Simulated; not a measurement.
**Energy ranking of K₂MgF₄ structures**

These are results of an electronic-structure code, DFT PBE, scalar-relativistic, plane waves, PAW, not measurements. All cells share a 420 eV cutoff and Γ-centred k meshes spaced at most 0.3 Å⁻¹ (0.19 for metals, 2π included).

Temperature and zero-point effects are left out. Larger cells and other orderings weren't all tried, so the list isn't exhaustive. No run is spin-polarised.

| # | started from | space group | atoms | V (Å³/atom) | ΔE (meV/atom) | gap on mesh (eV) |
| --- | --- | --- | --- | --- | --- | --- |
| 1 | database cell | I4/mmm (No. 139) | 7 | 15.5 | 0 | 6.41 |
| 2 | sites of a reported Cu2HgI4 cell, changed | P-42m (No. 111) | 7 | 24.1 | 130 | 5.59 |
| 3 | sites of a reported K2PdBr4 cell | P4/mmm (No. 123) | 7 | 20.1 | 226 | 4.72 |

The lowest structure: Space group I4/mmm (No. 139), tetragonal, a = 4.037 Å, c = 13.346 Å. K is coordinated by 9 F at 2.67–2.86 Å; Mg has 6 F at 2.02–2.03 Å; around F on Wyckoff site c (2 atoms of the primitive cell) lie 2 Mg at 2.02 Å; F on Wyckoff site e (2 atoms of the primitive cell) has 1 Mg at 2.03 Å. Its energy against the elements is -3.120 eV/atom. Energies over the elements count from the lowest elemental structures computed at the same level (F₂ as a molecule), with no empirical corrections.

```cif
data_structure
_symmetry_space_group_name_H-M 'I4/mmm'
_symmetry_Int_Tables_number 139
_cell_length_a 4.0374
_cell_length_b 4.0374
_cell_length_c 13.3463
_cell_angle_alpha 90.000
_cell_angle_beta 90.000
_cell_angle_gamma 90.000
_cell_volume 217.55
loop_
_atom_site_label
_atom_site_type_symbol
_atom_site_symmetry_multiplicity
_atom_site_Wyckoff_symbol
_atom_site_fract_x
_atom_site_fract_y
_atom_site_fract_z
_atom_site_occupancy
K1 K 4 e 0.50000 0.50000 0.14790 1
Mg1 Mg 2 a 0.00000 0.00000 0.00000 1
F1 F 4 c 0.00000 0.50000 0.00000 1
F2 F 4 e 0.50000 0.50000 0.34805 1
```

The second: Space group P-42m (No. 111), tetragonal, a = 6.273 Å, c = 4.295 Å. Around K lie 4 F at 2.60 Å; around Mg lie 4 F at 1.89 Å; F has 1 Mg at 1.89 Å.

Run times: 9 of the runs behind this took 3.8 s to 3.2 min of wall time each (median 25 s), on one thread of Arm Neoverse V1 or Arm Neoverse V2 (where recorded). Of these: PBE relaxation (2 atoms), 25 s; PBE cell relaxation (5 runs, 2 to 7 atoms), 16 s to 3.2 min each. Launch command of the longest: `dft run input.yaml --threads 1 --pin off --max-ram 2560MiB --backend cpu --events-out ev --progress --plain --runs-dir out`. This isn't a like-for-like benchmark. Some hosts were shared, so the times are rough. The program was a development build.
